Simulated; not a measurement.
## Settings compared: InGaO$_{3}$

Launch command:

```bash
dft run input.yaml --threads 1 --pin off --max-ram 2560MiB --backend cpu --events-out ev --progress --plain --runs-dir out
```

The input file (plane waves):

```yaml
crystal:
  lattice:
    - [1.640512, 2.841446, 0.0]
    - [-1.640512, 2.841446, 0.0]
    - [0.0, 0.0, 11.933611]
  atoms:
    - { symbol: O, position: [0.3333, 0.3334, 0.0861] }
    - { symbol: O, position: [0.6666, 0.6667, 0.5861] }
    - { symbol: O, position: [0.3333, 0.3334, 0.4139] }
    - { symbol: O, position: [0.6667, 0.6667, 0.9139] }
    - { symbol: O, position: [0.0, 0.0, 0.25] }
    - { symbol: O, position: [0.0, 0.0, 0.75] }
    - { symbol: Ga, position: [0.3333, 0.3334, 0.25] }
    - { symbol: Ga, position: [0.6666, 0.6667, 0.75] }
    - { symbol: In, position: [0.0, 0.0, 0.0] }
    - { symbol: In, position: [0.0, 0.0, 0.5] }
  symmetry: { tolerance: 0.0003 }
kpoints:
  mp_grid: { grid: [6, 6, 2], shift: [0, 0, 0] }
magnetization:
  spin_polarized: false
scf:
  occupations: { method: fermi_dirac }
hamiltonian:
  pseudopotentials: { kind: paw }
  xc: pbe
basis:
  ecutwfc: 420
output:
  forces: true
  stress: true
  eigenvalues: true
  write_density: true
  write_potential: true
  elf: true
  volumetric_format: npy
```

Origin of the cell: a database entry, scaled a little.

The smearing width isn't typed, so it takes its default of 0.1 eV.

Output of this run (shortened):

```
Warning: the atoms were moved onto the symmetric positions of the space group found under crystal.symmetry.tolerance 3.0e-4 (fractional; no operation is sought that the atoms, as they stand i […]
Pseudopotentials: kind: paw
Pseudopotential: O, paw, valence charge 6, recommended cutoff 420 eV (normal), O.paw
Pseudopotential: Ga, paw, valence charge 13, recommended cutoff 420 eV (normal), Ga.paw
Pseudopotential: In, paw, valence charge 13, recommended cutoff 420 eV (normal), In.paw
Functional definition: PBE
  exchange = pbe_x(kappa = kappa, mu = beta*pi^2/3)
  correlation = pbe_c(beta = beta)
Crystal: 10 atoms, lattice volume = 111.255 Å³
Basis set: ecut = 420 eV, 2199 PW (Γ), exchange–correlation on 48×48×160 points (8 copies of the dense FFT grid, shifted against one another)
Bands: 54, of which v1, the nominal top of the filled ones, is band 44 counted from 1 (43 counted from 0)
Symmetry: 24 space group operations
[… 8 lines left out …]
Initial density: superposition of atomic densities (neutral atoms: chi_scale 0, normalization atom), corrected by the library's trained network
Functional: x = pbe(κ = 0.804, μ = 0.219515), c = pbe(β = 0.066725)
SCF iter   1: F=—  HF=-22168.031896 eV  Δρ=1.57e-3  dr2=3.76e-3  defer=4
SCF iter   2: F=—  HF=-22168.032020 eV  Δρ=7.89e-4  dr2=8.74e-4  defer=6
SCF iter   3: F=—  HF=-22168.032223 eV  Δρ=3.27e-4  dr2=2.20e-4  defer=6
SCF iter   4: F=—  HF=-22168.032212 eV  Δρ=9.39e-5  dr2=1.05e-5  defer=6
SCF iter   5: F=—  HF=-22168.032196 eV  Δρ=3.87e-5  dr2=1.61e-6  defer=6
SCF iter   6: F=—  HF=-22168.032196 eV  Δρ=1.46e-5  dr2=2.29e-7  defer=6
SCF iter   7: F=-22168.032197 eV  HF=-22168.032197 eV  Δρ=4.15e-6  dr2=1.34e-8
SCF 1 converged in 7 iterations: F = -22168.032197 eV  dr2 = 1.34e-8
SCF converged after 7 iterations
Free energy (F): -22168.032197 eV
Harris-Foulkes:  -22168.032197 eV  (|F-HF|=1.83e-8)
Internal energy: -22168.032174 eV  (E = F + TS)
E sigma→0 (E₀):  -22168.032185 eV
Entropy (-TS):   -0.000022 eV (-0.002 meV/atom)
Fermi energy:    10.488586 eV
--- Per-component energies (eV) ---
  E_band       = 32.712530
  E_kinetic    = 1786.969711
  E_local      = -7303.224972  (includes V_loc(G=0)·N_el)
  E_nonlocal   = 1899.856239
  E_hartree    = 3111.386331
  E_xc         = -1007.907634
  E_vxc        = -876.946848  (∫ρ·V_xc dr)
  E_paw        = -13269.784967  (= ΣΔE_a)
  E_vpaw       = -1696.728851  (= ΣTr[D̂ρ^β])
  E_aug_tail   = 0.014714  (compensation charges beyond the density's cutoff)
  E_ewald      = -7385.341596
  E_smearing   = -0.000022  (= −TS)
  Σ components = -22168.032197   (vs F -22168.032197, Δ=0.00e0)
--- Forces (eV/Å), atoms counted from 1 ---
  atom   1  O     -0.000000    -0.000000     0.487024
  atom   2  O     -0.000000    -0.000000     0.487024
  atom   3  O     -0.000000    -0.000000    -0.487024
[… 2 lines left out …]
  atom   6  O      0.000000     0.000000     0.000000
  atom   7  Ga     0.000000     0.000000     0.000000
  atom   8  Ga     0.000000     0.000000    -0.000000
  atom   9  In     0.000000    -0.000000     0.000000
  atom  10  In     0.000000    -0.000000     0.000000
  max |Σ_I F_I| component: 1.11e-16 eV/Å
--- Stress (GPa, compression-positive) ---
       15.860884      -0.000000       0.000000
       -0.000000      15.860884       0.000000
        0.000000       0.000000      12.918811
  P = ⅓ Tr σ = 14.8802 GPa (148.802 kbar)
```

The same input was run again with these changes:

1. `scf.lower_state_search` default → standard; `scf.eigensolver.kind` default → davidson
2. `crystal.symmetry` { tolerance: 0.0003 } → { detect: false }
3. `kpoints.mp_grid.grid` [6, 6, 2] → [4, 4, 1]
4. `scf.occupations.method` fermi_dirac → cold; `scf.occupations.width` default → 0.15; `scf.initial_density.chi_scale` default → 0.0; `basis.xc_grid` default → 3

| run | end | SCF iterations | P (GPa) | max force component (eV/Å) | moment (μB) | ΔE(σ→0) (meV/atom) |
| --- | --- | --- | --- | --- | --- | --- |
| base | converged | 7 | 14.88 | 0.487 | – | 0 |
| 1 | converged | 7 | 14.88 | 0.487 | – | 0.00 |
| 2 | converged | 7 | 14.88 | 0.487 | – | 0.00 |
| 3 | converged | 7 | 14.81 | 0.494 | – | 3.34 |
| 4 | converged | 9 | 14.88 | 0.487 | – | -0.01 |

Energies are compared only where functional, datasets, charge and starting cell are the same.

Not properties of the system: run 3 (too coarse or loose: `kpoints.mp_grid.grid` = [4, 4, 1]).

Time of the base run: 7.5 s of wall time on 1 CPU thread(s) of a shared host, from the program's own first density.
